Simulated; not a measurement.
LaP5

Level of theory: DFT, r²SCAN, scalar-relativistic, no spin polarisation; plane waves to 500 eV with PAW datasets, 6×4×6 k-mesh, Gaussian smearing of 0.05 eV. The datasets are the program's generated set soft_2.

```
La P
1.0
     5.05870    0.00000    0.09722
     0.00000    9.69708    0.00000
    -1.41964    0.00000    5.38243
La P
2 10
Cartesian
  2.2080 2.4243 0.7861
  1.4311 7.2728 4.6935
  0.1906 2.4243 3.1423
  3.4485 7.2728 2.3374
  2.7680 0.3484 4.8947
  0.8710 5.1969 0.5850
  0.8710 9.3487 0.5850
  2.7680 4.5001 4.8947
  3.6981 0.8638 3.0154
  -0.0590 5.7123 2.4643
  -0.0590 8.8333 2.4643
  3.6981 3.9848 3.0154
```

The chain of runs began from a cell as deposited in COD, expanded in volume.

The run above is the reference. The same cell was run again with other input settings; several of them aren't fit for production, so the rows show the settings' effect and aren't properties of the material.

```tsv
keys changed	outcome	ΔE (meV/atom)	P (GPa)	gap on the mesh (eV)	cell moment (μB)	largest force component (eV/Å)	SCF iterations	rough core-seconds	new warnings
none (reference)	converged	0.0	0.0	0.10	–	0.003	–	–	–
scf.occupations.method: "gaussian" → "methfessel_paxton"; scf.occupations.width: 0.05 → 0.025; hamiltonian.xc: "r2scan" → "lda"; scf.initial_density.chi_scale: 0.0	converged	–	-3.6	metal	–	0.215	8	80	–
scf.convergence.dr2_threshold: 1e-11; hamiltonian.xc: "r2scan" → "pbesol"	converged	–	-2.1	metal	–	0.303	11	90	–
scf.eigensolver.kind: "davidson"; scf.mixing.preconditioner: "resta"	converged	0.0	0.0	0.10	–	0.003	8	200	–
scf.mixing.preconditioner: "none"	converged	0.0	0.0	0.10	–	0.003	8	120	–
```

These changes also left energy (to 0.1 meV/atom), pressure, gap, moment and forces as in the reference: scf.mixing.preconditioner: "ldos" | scf.mixing.algorithm: "msr1"; scf.mixing.beta: 0.2 | basis.ecutrho_ratio: 4 → 6 | scf.eigensolver.kind: "davidson"; basis.precision: "f64".

ΔE is the energy with the smearing extrapolated to zero. It is left out where the change alters the Hamiltonian or the spin treatment. The varied runs start from atomic densities (corrected by the program's trained start where that serves), with the default search for lower states unless a row changes it.

(1) What happens with these changes: scf.algorithm: "density_mixing"; scf.occupations.width: 0.05 → null; scf.occupations.method: "gaussian" → "tetrahedron"; kpoints.mp_grid.grid: [6, 4, 6] → [2, 1, 2]?

Answer:

(1) outcome converged, ΔE (meV/atom) 41.5, P (GPa) 0.3, gap on the mesh (eV) 0.10, largest force component (eV/Å) 0.359, SCF iterations 7, rough core-seconds 14, new warnings band table not solved further; tetrahedron derivatives may miss energy slope.

Changing scf.mixing.preconditioner only steers the path to self-consistency, so the energy stays within 0.5 meV/atom.

Of the reference: No spin–orbit coupling, a notable omission for heavy elements.

Hardware used for the timed runs behind this: 4 threads of Arm Neoverse V2. The hosts were shared with other jobs. The program was a development build.
